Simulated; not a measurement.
input.yaml

```yaml
crystal:
  lattice:
    - [-2.0225606658, 2.0225606658, 2.8656260215]
    - [2.0225606658, -2.0225606658, 2.8656260215]
    - [2.0225606658, 2.0225606658, -2.8656260215]
  atoms:
    - { symbol: Tl, position: [0.0, 0.0, 0.0] }
    - { symbol: F, position: [0.5, 0.5, 0.0] }
basis:
  ecutwfc: 420
kpoints:
  mp_grid: { grid: [10, 10, 10] }
hamiltonian:
  xc: pbe
  dispersion: d3bj
scf:
  occupations: { method: gaussian, width: 0.02 }
  n_extra_bands: 12
output:
  forces: false
  stress: false
  eigenvalues: true
  optics: { e_range: [0, 14], sigma: 0.1, nscf_kmesh: { grid: [15, 15, 15] } }
checkpoint:
  read: start.run
  write: ck
  compress: false
  write_wavefunctions: false
  write_every: 100000
```

Command:
```bash
dft run input.yaml --threads 1 --pin off --max-ram 2560MiB --backend cpu --events-out ev --progress --plain --runs-dir out
```

Computed with an electronic-structure code, DFT PBE+D3(BJ), scalar-relativistic, plane waves, PAW.

Abridged output (final results; tables in files aren't shown):

```
WARN: dispersion: an atom stands within reach of a switch of its C6 between two reference coordination numbers of its element: through that C6 alone, e_disp changes by 0.025 eV or more while the distances to its neighbours run over a stretch of 0.05 Å that contains this geometry (sites counted from 0 in the run's list of atoms or, in a supercell that it derives, in that cell's: here a list of 2) — site 0 (Tl): coordination number 2.189 (about 1.80 to 2.58 with every neighbour 0.05 Å farther or nearer), switch near 2.436 between the references 1.930 (weight 0.88) and 2.942 (weight 0.12), e_disp changing by some 0.04 eV. This is how the published method behaves, and the energy and the forces s ...
SCF 1 converged in 6 iterations: F = -12253.499191 eV  dr2 = 2.31e-12
SCF converged after 6 iterations
Free energy (F): -12253.499191 eV
Harris-Foulkes:  -12253.499191 eV  (|F-HF|=1.82e-12)
Internal energy: -12253.499191 eV  (E = F + TS)
E sigma→0 (E₀):  -12253.499191 eV
Fermi energy:    5.594943 eV
--- Per-component energies (eV) ---
  E_band       = -63.753703
  E_kinetic    = 536.750535
  E_local      = -1590.564613  (includes V_loc(G=0)·N_el)
  E_nonlocal   = 391.317019
  E_hartree    = 588.837044
  E_xc         = -310.980264
  E_vxc        = -244.431912  (∫ρ·V_xc dr)
  E_paw        = -10361.877677  (= ΣΔE_a)
  E_vpaw       = -334.500916  (= ΣTr[D̂ρ^β])
  E_aug_tail   = 0.002092  (compensation charges beyond the density's cutoff)
  E_ewald      = -1506.616878
  E_disp       = -0.366449  (pairwise vdW)
  E_smearing   =  0.000000  (= −TS)
--- Band table (eV; the first three rows and the last of 102) ---
  k-point 0: bands = ["-16.0839", "-4.9027", "-4.9025", "-4.9025", "-4.8029", "-4.8006", "-0.1321", "2.3838", "2.3838", "2.3884", "13.7995", "13.8214", "13.8214", "16.8176", "17.5009", "17.5049", "17.5049", "17.9466", "21.6198", "21.6632", "23.2114", "23.2586"]
  k-point 1: bands = ["-16.0775", "-4.9099", "-4.8895", "-4.8895", "-4.8196", "-4.7964", "-0.1456", "2.3631", "2.3678", "2.6309", "12.5726", "13.3029", "13.3208", "15.7567", "18.3331", "18.3337", "18.8751", "18.9091", "21.1426", "21.7180", "23.3305", "23.3776"]
  k-point 2: bands = ["-16.0623", "-4.9294", "-4.8540", "-4.8536", "-4.8488", "-4.7810", "-0.0713", "2.3006", "2.3061", "3.1083", "10.5835", "12.4820", "12.4956", "14.7400", "19.4942", "20.1135", "20.1199", "20.8018", "20.9451", "21.9806", "23.7029", "23.7492"]
  k-point 101: bands = ["-16.0346", "-4.9797", "-4.7972", "-4.7504", "-4.7504", "-4.7395", "1.4435", "1.9849", "2.0869", "2.0869", "8.4968", "11.3913", "11.3913", "13.4784", "17.3879", "23.3381", "24.3065", "25.0595", "25.0595", "25.7671", "25.9184", "25.9184"]
```

The run converged.

It took 51 s on 1 thread of Arm Neoverse V1 (shared host), peak memory 1 GiB.

The run starts from the saved density of an earlier one, so iterations and time are fewer than from atoms.

Spin-orbit coupling is left out, which matters for the bands of heavy elements. An atom lies near a switch of its D3 coefficient C6 between reference coordination numbers, so the dispersion energy changes steeply there and can make or shift the minimum.